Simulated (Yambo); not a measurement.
# KNbO3 (Pm-3m) in Yambo: a series of runs

Runs on KNbO3. Level: PBEsol. Tasks: optical spectrum, energy-loss spectrum.

All numbers are computed with Yambo 5.3.0; they aren't measurements. Logs are shortened: lines on timing, memory, paths and dates and some standing lists are left out, and cuts for length are marked.

## Step 1: The structure

It takes space group Pm-3m (No. 221, cubic). Conventional cell: a = 4.029 Å, b = 4.029 Å, c = 4.029 Å, α = 90.00°, β = 90.00°, γ = 90.00°. Nb (site symmetry m-3m) is surrounded by 6 O at 2.01 Å. K (site symmetry m-3m) has 12 O at 2.85 Å as nearest neighbours. O (site symmetry 4/mmm) has 2 Nb at 2.01 Å as nearest neighbours.

Measurements of this composition are mostly on another form, of space group No. 38.

## Step 2: Optical spectrum, PBEsol

Input file optics7.in:

```
optics
chi
Chimod= "IP"
% BndsRnXd
 1 | 40 |
%
% LongDrXd
 0 | 1 | 0 |
%
% QpntsRXd
 1 | 1 |
%
% EnRngeXd
 0 | 10 | eV
%
% DmRngeXd
 0.05 | 0.05 | eV
%
ETStpsXd= 200
Gauge= "velocity"
```

Input file scf.in:

```
&CONTROL
  calculation = 'scf'
  prefix = 'pwscf'
  outdir = './tmp'
  pseudo_dir = './pseudo'
/
&SYSTEM
  ibrav = 0
  A = 4.02918278
  nat = 5
  ntyp = 3
  ecutwfc = 59
  nbnd = 28
  occupations = 'smearing'
  smearing = 'fd'
  degauss = 0.00367493
  force_symmorphic = .true.
/
&ELECTRONS
  conv_thr = 1d-09
  electron_maxstep = 120
  mixing_beta = 0.5
/
ATOMIC_SPECIES
Nb    92.9064 Nb.upf
K     39.0983 K.upf
O     15.9990 O.upf
CELL_PARAMETERS alat
   1.0000000000    0.0000000000    0.0000000000
   0.0000000000    1.0000000000    0.0000000000
   0.0000000000    0.0000000000    1.0000000000
ATOMIC_POSITIONS alat
Nb     0.5000000000    0.5000000000    0.5000000000
K      0.0000000000    0.0000000000    0.0000000000
O      0.5000000000    0.5000000000    0.0000000000
O      0.5000000000    0.0000000000    0.5000000000
O      0.0000000000    0.5000000000    0.5000000000
K_POINTS automatic
6 6 6 0 0 0
```

Input file nscf.in:

```
&CONTROL
  calculation = 'nscf'
  prefix = 'pwscf'
  outdir = './tmp'
  pseudo_dir = './pseudo'
/
&SYSTEM
  ibrav = 0
  A = 4.02918278
  nat = 5
  ntyp = 3
  ecutwfc = 59
  nbnd = 40
  occupations = 'fixed'
  force_symmorphic = .true.
/
&ELECTRONS
  conv_thr = 1d-08
  diago_full_acc = .true.
  diago_thr_init = 1d-06
/
ATOMIC_SPECIES
Nb    92.9064 Nb.upf
K     39.0983 K.upf
O     15.9990 O.upf
CELL_PARAMETERS alat
   1.0000000000    0.0000000000    0.0000000000
   0.0000000000    1.0000000000    0.0000000000
   0.0000000000    0.0000000000    1.0000000000
ATOMIC_POSITIONS alat
Nb     0.5000000000    0.5000000000    0.5000000000
K      0.0000000000    0.0000000000    0.0000000000
O      0.5000000000    0.5000000000    0.0000000000
O      0.5000000000    0.0000000000    0.5000000000
O      0.0000000000    0.5000000000    0.5000000000
K_POINTS automatic
6 6 6 0 0 0
```

Potentials or basis: PseudoDojo 0.4.1 SR PBEsol standard.

Launch:

```
$ OMP_NUM_THREADS=1 pw.x -in scf.in > scf.out
$ OMP_NUM_THREADS=1 pw.x -in nscf.in > nscf.out
$ cd tmp/pwscf.save; p2y; mv SAVE ../..; cd ../..
$ OMP_NUM_THREADS=1 yambo
$ OMP_NUM_THREADS=1 yambo -F optics7.in -J optics7 -C optics7_out
```

Yambo's report:

```text
[... sections 02.01 to 02.04 as in the set-up run ...]

  [02.05] Energies & Occupations
  ==============================

  [X] === General ===
  [X] Electronic Temperature                        :  0.000000  0.000000 [eV K]
  [X] Bosonic    Temperature                        :  0.000000  0.000000 [eV K]
  [X] Finite Temperature mode                       : no
  [X] El. density                                   :  0.61152E+24 [cm-3]
  [X] Fermi Level                                   :  8.095348 [eV]

  [X] === Gaps and Widths ===
  [X] Conduction Band Min                           :  1.464619 [eV]
  [X] Valence Band Max                              :  0.000000 [eV]
  [X] Filled Bands                                  :  20
  [X] Empty Bands                                   :   21   40
  [X] Direct Gap                                    :  2.132267 [eV]
  [X] Direct Gap localized at k                     :  1
  [X] Indirect Gap                                  :  1.464619 [eV]
  [X] Indirect Gap between kpts                     :  20   1
  [X] Last valence band width                       :  0.920477 [eV]
  [X] 1st conduction band width                     :  3.747866 [eV]

 [03] Transferred momenta grid and indexing
 ==========================================

 IBZ Q-points                                      :  20
 BZ  Q-points                                      :  216

 K/Q-points units:
 rlu = crystal or reduced units; cc = cartesian coordinates; iku = interal k-units

 Q [ 1]         [rlu]:  0.000000  0.000000  0.000000
 Q [ 2]         [rlu]:  0.000000  0.000000  0.166667
 Q [ 3]         [rlu]:  0.000000  0.000000  0.333333
 Q [ 4]         [rlu]:  0.000000  0.000000 -0.500000
 Q [ 5]         [rlu]:  0.000000  0.166667  0.166667
 Q [ 6]         [rlu]:  0.000000  0.166667  0.333333
 Q [ 7]         [rlu]:  0.000000  0.166667 -0.500000
 Q [ 8]         [rlu]:  0.000000  0.333333  0.333333
 Q [ 9]         [rlu]:  0.000000  0.333333 -0.500000
 Q [10]         [rlu]:  0.000000 -0.500000 -0.500000
 Q [11]         [rlu]:  0.166667  0.166667  0.166667
 Q [12]         [rlu]:  0.166667  0.166667  0.333333
 Q [13]         [rlu]:  0.166667  0.166667 -0.500000
 Q [14]         [rlu]:  0.166667  0.333333  0.333333
 Q [15]         [rlu]:  0.166667  0.333333 -0.500000
 Q [16]         [rlu]:  0.166667 -0.500000 -0.500000
 Q [17]         [rlu]:  0.333333  0.333333  0.333333
 Q [18]         [rlu]:  0.333333  0.333333 -0.500000
 Q [19]         [rlu]:  0.333333 -0.500000 -0.500000
 Q [20]         [rlu]: -0.500000 -0.500000 -0.500000

 [04] Dipoles
 ============

  [04.01] Setup: observables and procedures
  =========================================

  [WARNING] [x,Vnl] slows the Dipoles computation. To neglect it rename the ns.kb_pp file
  [WF-Oscillators/G space/Transverse up loader] Normalization (few states)  min/max  :  0.36196E-17   1.0000

  [WR./optics7//ndb.dipoles]------------------------------------------------------
   Brillouin Zone Q/K grids (IBZ/BZ)                :   20  216   20  216
   RL vectors                                       :   4337 [WF]
   Fragmentation                                    : yes
   Electronic Temperature                           :  0.000000 [K]
   Bosonic    Temperature                           :  0.000000 [K]
   DIP band range                                   :    1   40
   DIP band range limits                            :  20  21
   DIP e/h energy range                             : -1.000000 -1.000000 [eV]
   RL vectors in the sum                            :   4337
   [r,Vnl] included                                 : yes
   Bands ordered                                    : yes
   Direct v evaluation                              : no
   Approach used                                    : G-space v
   Dipoles computed                                 : R V P [G-space]
   Wavefunctions                                    : Perdew, Burke & Ernzerhof SOL(X)+Perdew, Burke & Ernzerhof SOL(C)

  [WARNING] [r,Vnl^pseudo] included in position and velocity dipoles.

  [WARNING] In case H contains other non local terms, these are neglected

 [05] Optics
 ===========

 [X-CG] R(p) Tot o/o(of R):    5744   86400     100
```

It took 53 s on 1 thread of Arm Neoverse V2, shared host; peak memory 0.24 GiB.

What came out:

- Band gap on the k mesh, mean-field level: 1.46 eV, indirect (least direct gap 2.13 eV)
- Electronic dielectric constant along the field: 6.74

Dielectric function (along the field direction of the input):
```
energy (eV)  real part  imaginary part
       0.25       6.76            0.06
       0.75       6.96            0.08
       1.26       7.45            0.11
       1.76       8.71            0.25
       2.26      10.58            8.31
       2.81       7.57            0.90
       3.32      14.70            3.21
       3.82      -3.17           11.64
       4.32       6.90            2.00
       4.82      -1.33            8.08
       5.38      -1.09            1.84
       5.88       2.83            2.43
       6.38       2.32            0.51
       6.88       5.74            3.09
       7.39       2.32            1.94
       7.94       0.89            3.41
       8.44       1.78            1.68
       8.94       1.84            2.06
       9.45       4.60            2.85
      10.00      -0.44            5.01
```

Caveat: spectra need much finer meshes, so this one isn't converged; independent-particle spectra lack excitons.

## Step 3: Energy-loss spectrum, PBEsol

Input file eels8.in:

```
optics
chi
Chimod= "HARTREE"
% BndsRnXd
 1 | 40 |
%
NGsBlkXd= 2 Ry
% LongDrXd
 1 | 1 | 1 |
%
% QpntsRXd
 3 | 3 |
%
% EnRngeXd
 0 | 60 | eV
%
% DmRngeXd
 0.2 | 0.2 | eV
%
ETStpsXd= 200
```

scf.in is that of step 2.

nscf.in is that of step 2.

Potentials or basis: PseudoDojo 0.4.1 SR PBEsol standard.

Launch:

```
$ OMP_NUM_THREADS=1 pw.x -in scf.in > scf.out
$ OMP_NUM_THREADS=1 pw.x -in nscf.in > nscf.out
$ cd tmp/pwscf.save; p2y; mv SAVE ../..; cd ../..
$ OMP_NUM_THREADS=1 yambo
$ OMP_NUM_THREADS=1 yambo -F eels8.in -J eels8 -C eels8_out
```

Yambo's report:

```text
[... sections 02.01 to 02.04 as in the set-up run ...]

  [02.05] Energies & Occupations
  ==============================

  [X] === General ===
  [X] Electronic Temperature                        :  0.000000  0.000000 [eV K]
  [X] Bosonic    Temperature                        :  0.000000  0.000000 [eV K]
  [X] Finite Temperature mode                       : no
  [X] El. density                                   :  0.61152E+24 [cm-3]
  [X] Fermi Level                                   :  8.095348 [eV]

  [X] === Gaps and Widths ===
  [X] Conduction Band Min                           :  1.464619 [eV]
  [X] Valence Band Max                              :  0.000000 [eV]
  [X] Filled Bands                                  :  20
  [X] Empty Bands                                   :   21   40
  [X] Direct Gap                                    :  2.132267 [eV]
  [X] Direct Gap localized at k                     :  1
  [X] Indirect Gap                                  :  1.464619 [eV]
  [X] Indirect Gap between kpts                     :  20   1
  [X] Last valence band width                       :  0.920477 [eV]
  [X] 1st conduction band width                     :  3.747866 [eV]

 [03] Transferred momenta grid and indexing
 ==========================================

 IBZ Q-points                                      :  20
 BZ  Q-points                                      :  216

 K/Q-points units:
 rlu = crystal or reduced units; cc = cartesian coordinates; iku = interal k-units

 Q [ 1]         [rlu]:  0.000000  0.000000  0.000000
 Q [ 2]         [rlu]:  0.000000  0.000000  0.166667
 Q [ 3]         [rlu]:  0.000000  0.000000  0.333333
 Q [ 4]         [rlu]:  0.000000  0.000000 -0.500000
 Q [ 5]         [rlu]:  0.000000  0.166667  0.166667
 Q [ 6]         [rlu]:  0.000000  0.166667  0.333333
 Q [ 7]         [rlu]:  0.000000  0.166667 -0.500000
 Q [ 8]         [rlu]:  0.000000  0.333333  0.333333
 Q [ 9]         [rlu]:  0.000000  0.333333 -0.500000
 Q [10]         [rlu]:  0.000000 -0.500000 -0.500000
 Q [11]         [rlu]:  0.166667  0.166667  0.166667
 Q [12]         [rlu]:  0.166667  0.166667  0.333333
 Q [13]         [rlu]:  0.166667  0.166667 -0.500000
 Q [14]         [rlu]:  0.166667  0.333333  0.333333
 Q [15]         [rlu]:  0.166667  0.333333 -0.500000
 Q [16]         [rlu]:  0.166667 -0.500000 -0.500000
 Q [17]         [rlu]:  0.333333  0.333333  0.333333
 Q [18]         [rlu]:  0.333333  0.333333 -0.500000
 Q [19]         [rlu]:  0.333333 -0.500000 -0.500000
 Q [20]         [rlu]: -0.500000 -0.500000 -0.500000

 [04] Optics
 ===========

 [WF-X loader] Normalization (few states)  min/max  :  0.12637E-16   1.0000

 [X-CG] R(p) Tot o/o(of R):   15958   86400     100
```

o-eels8.eel_q3_inv_rpa_dyson:

```text
# Electron Energy Loss @ Q(3):   0.00000000      0.00000000     0.333333333    [iku]
#
# [ X ] Hartree size                              :  27
# [GEN] GF Energies                               : Perdew, Burke & Ernzerhof SOL(X)+Perdew, Burke & Ernzerhof SOL(C)
# [GEN] Green`s Function                          : T-ordered
#
#    E[1] [eV]          Im(eel)            Re(eel)            Im(eel_o)          Re(eel_o)
#
        0.000000           0.005221          -0.245441           0.005647          -0.211976
        0.301508           0.005267          -0.244939           0.005699          -0.211425
        0.603015           0.005408          -0.243415           0.005858          -0.209749
        0.904523           0.005657          -0.240815           0.006140          -0.206884
        1.206030           0.006039          -0.237035           0.006577          -0.202709
        1.507538           0.006602          -0.231906           0.007224          -0.197023
[... 192 lines left out ...]
        59.69849           0.005278          -1.203597           0.004439          -1.184972
        60.00000           0.006678          -1.199220           0.005700          -1.181621
#
```

Wall time 65 s (1 thread of Arm Neoverse V2, shared host); peak memory 0.35 GiB.

What came out:

| Item | Value |
| --- | --- |
| Band gap on the k mesh, mean-field level | 1.46 eV, indirect (least direct gap 2.13 eV) |
| Peak of the energy-loss function | 33.2 eV |

Energy-loss function at q = [0.0, 0.0, 0.333333] (reciprocal lattice):
```
energy (eV)   loss
        0.0  0.005
        2.7  0.016
        5.1  0.231
        7.8  0.094
       10.6  0.167
       13.0  0.580
       15.7  0.525
       18.4  0.580
       20.8  0.689
       23.5  0.683
       26.2  1.744
       28.6  0.884
       31.4  0.661
       33.8  0.625
       36.5  0.365
       39.2  0.289
       41.6  0.202
       44.3  0.495
       47.0  0.267
       49.4  0.147
       52.2  0.049
       54.9  0.009
       57.3  0.006
       60.0  0.007
```

A k mesh can miss the band edges. A hybrid or GW would open this gap; PBEsol tends to underestimate it.

## Step 4: Energy-loss spectrum, PBEsol

Input file eels9.in:

```
optics
chi
Chimod= "IP"
% BndsRnXd
 1 | 40 |
%
% LongDrXd
 1 | 1 | 1 |
%
% QpntsRXd
 6 | 6 |
%
% EnRngeXd
 0 | 40 | eV
%
% DmRngeXd
 0.5 | 0.5 | eV
%
ETStpsXd= 200
```

scf.in is that of step 3.

nscf.in is that of step 3.

Potentials or basis: PseudoDojo 0.4.1 SR PBEsol standard.

Launch:

```
$ OMP_NUM_THREADS=1 pw.x -in scf.in > scf.out
$ OMP_NUM_THREADS=1 pw.x -in nscf.in > nscf.out
$ cd tmp/pwscf.save; p2y; mv SAVE ../..; cd ../..
$ OMP_NUM_THREADS=1 yambo
$ OMP_NUM_THREADS=1 yambo -F eels9.in -J eels9 -C eels9_out
```

Yambo's report:

```text
[... sections 02.01 to 02.04 as in the set-up run ...]

  [02.05] Energies & Occupations
  ==============================

  [X] === General ===
  [X] Electronic Temperature                        :  0.000000  0.000000 [eV K]
  [X] Bosonic    Temperature                        :  0.000000  0.000000 [eV K]
  [X] Finite Temperature mode                       : no
  [X] El. density                                   :  0.61152E+24 [cm-3]
  [X] Fermi Level                                   :  8.095348 [eV]

  [X] === Gaps and Widths ===
  [X] Conduction Band Min                           :  1.464619 [eV]
  [X] Valence Band Max                              :  0.000000 [eV]
  [X] Filled Bands                                  :  20
  [X] Empty Bands                                   :   21   40
  [X] Direct Gap                                    :  2.132267 [eV]
  [X] Direct Gap localized at k                     :  1
  [X] Indirect Gap                                  :  1.464619 [eV]
  [X] Indirect Gap between kpts                     :  20   1
  [X] Last valence band width                       :  0.920477 [eV]
  [X] 1st conduction band width                     :  3.747866 [eV]

 [03] Transferred momenta grid and indexing
 ==========================================

 IBZ Q-points                                      :  20
 BZ  Q-points                                      :  216

 K/Q-points units:
 rlu = crystal or reduced units; cc = cartesian coordinates; iku = interal k-units

 Q [ 1]         [rlu]:  0.000000  0.000000  0.000000
 Q [ 2]         [rlu]:  0.000000  0.000000  0.166667
 Q [ 3]         [rlu]:  0.000000  0.000000  0.333333
 Q [ 4]         [rlu]:  0.000000  0.000000 -0.500000
 Q [ 5]         [rlu]:  0.000000  0.166667  0.166667
 Q [ 6]         [rlu]:  0.000000  0.166667  0.333333
 Q [ 7]         [rlu]:  0.000000  0.166667 -0.500000
 Q [ 8]         [rlu]:  0.000000  0.333333  0.333333
 Q [ 9]         [rlu]:  0.000000  0.333333 -0.500000
 Q [10]         [rlu]:  0.000000 -0.500000 -0.500000
 Q [11]         [rlu]:  0.166667  0.166667  0.166667
 Q [12]         [rlu]:  0.166667  0.166667  0.333333
 Q [13]         [rlu]:  0.166667  0.166667 -0.500000
 Q [14]         [rlu]:  0.166667  0.333333  0.333333
 Q [15]         [rlu]:  0.166667  0.333333 -0.500000
 Q [16]         [rlu]:  0.166667 -0.500000 -0.500000
 Q [17]         [rlu]:  0.333333  0.333333  0.333333
 Q [18]         [rlu]:  0.333333  0.333333 -0.500000
 Q [19]         [rlu]:  0.333333 -0.500000 -0.500000
 Q [20]         [rlu]: -0.500000 -0.500000 -0.500000

 [04] Optics
 ===========

 [WF-X loader] Normalization (few states)  min/max  :  0.12637E-16   1.0000

 [X-CG] R(p) Tot o/o(of R):   29319   86400     100
```

o-eels9.eel_q6_ip:

```text
# Electron Energy Loss @ Q(6):   0.00000000     0.166666667     0.333333333    [iku]
#
# [ X ] Hartree size                              :  1
# [GEN] GF Energies                               : Perdew, Burke & Ernzerhof SOL(X)+Perdew, Burke & Ernzerhof SOL(C)
# [GEN] Green`s Function                          : T-ordered
#
#    E[1] [eV]          Im(eel)            Re(eel)
#
        0.000000           0.014031          -0.216572
        0.201005           0.014085          -0.216341
        0.402010           0.014250          -0.215646
        0.603015           0.014533          -0.214476
        0.804020           0.014945          -0.212813
        1.005025           0.015508          -0.210632
[... 192 lines left out ...]
        39.79899           0.566938          -1.721116
        40.00000           0.554477          -1.683274
#
```

Run time: 63 s. Hardware: 1 thread of Arm Neoverse V2, shared host; peak memory 0.35 GiB.

What came out:

```
Band gap on the k mesh, mean-field level : 1.46 eV, indirect (least direct gap 2.13 eV)
Peak of the energy-loss function         : 25.9 eV
```

Energy-loss function at q = [0.0, 0.166667, 0.333333] (reciprocal lattice):
| energy (eV) | loss |
| --- | --- |
| 0.0 | 0.014 |
| 1.8 | 0.020 |
| 3.4 | 0.067 |
| 5.2 | 0.223 |
| 7.0 | 0.213 |
| 8.6 | 0.155 |
| 10.5 | 0.272 |
| 12.3 | 0.483 |
| 13.9 | 0.573 |
| 15.7 | 0.418 |
| 17.5 | 0.371 |
| 19.1 | 0.315 |
| 20.9 | 0.399 |
| 22.5 | 0.523 |
| 24.3 | 1.283 |
| 26.1 | 2.758 |
| 27.7 | 1.552 |
| 29.5 | 0.594 |
| 31.4 | 0.291 |
| 33.0 | 0.368 |
| 34.8 | 0.701 |
| 36.6 | 1.198 |
| 38.2 | 0.940 |
| 40.0 | 0.554 |

A k mesh can miss the band edges. A hybrid or GW would open this gap; PBEsol tends to underestimate it.

## Step 5: Overview

| task | direction of the field or of q to 0 | broadening | kernel | top of the energy range | gauge | other keys | gap on the mesh (eV) |
| --- | --- | --- | --- | --- | --- | --- | --- |
| optical spectrum | y | 0.05 eV | none (independent particles) | 10 eV | velocity | several, not listed | 1.46 |
| energy-loss spectrum | - | 0.2 eV | Hartree (RPA with local fields) | 60 eV | - | - | 1.46 |
| energy-loss spectrum | - | 0.5 eV | none (independent particles) | 40 eV | - | - | 1.46 |

Alike in all rows: level PBEsol; potentials or basis PseudoDojo 0.4.1 SR PBEsol standard; no spin polarisation; cell as given; k mesh 6 × 6 × 6; cutoff (eV) 803; smearing fixed.

Caveats: spectra need much finer meshes, so this one isn't converged (some runs); independent-particle spectra lack excitons (some runs).

Absolute energies hang on the potentials; compare differences alone.
